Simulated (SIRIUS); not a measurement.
**AlP under changes of volume**

One of the cells (20.651 Å³/atom); the others are scaled copies at fixed shape and fractional positions:

```
CELL_PARAMETERS angstrom
0.00000 2.74355 2.74355
2.74355 0.00000 2.74355
2.74355 2.74355 0.00000
ATOMIC_POSITIONS crystal
P 0.75000 0.75000 0.75000
Al 0.00000 0.00000 0.00000
```

| Property | Result |
| --- | --- |
| Program | SIRIUS 7.12.0 |
| Functional | PBEsol |
| Potentials or basis | all-electron FP-LAPW |
| Cutoff | 179 eV |
| Basis | apw+lo standard |
| k mesh | 8 × 8 × 8 |
| Occupations | fermi-dirac, width 0.05 eV |
| Spin | no spin polarisation |

```csv
volume (Å³/atom),energy over the lowest point (meV/atom),gap on the mesh (eV)
19.031,29.59,1.30
19.436,14.32,1.35
19.841,?,?
20.651,0.00,1.47
21.056,4.11,1.51
21.461,11.89,1.54
```

**Question.** What does the run at 19.841 Å³/atom give?

**Answer.** Energy over the lowest point 4.62 meV/atom; gap on the mesh 1.39 eV.

Worked out: A Birch-Murnaghan fit of order 3 (a polynomial in V^(-2/3)) to the other rows has its minimum at 20.45 Å³/atom with B0 = V·E''(V) = 87 GPa and B' = 4.2. It gives 4.65 meV/atom at 19.841 Å³/atom, against the run's 4.62. A straight line through the other rows of the gap, of slope 2 eV per unit of ln V, gives 1.39 eV, against the run's 1.39.

Energies are extrapolated to zero smearing.

A mesh can miss the band edges.

Cost: 6 timed runs behind this (PBEsol equation of state; inputs of 2 atoms) took 27 to 32 s of wall time each (median 30 s), on one thread of Intel Xeon Platinum 8488C (Sapphire Rapids). The hosts were shared with other jobs.
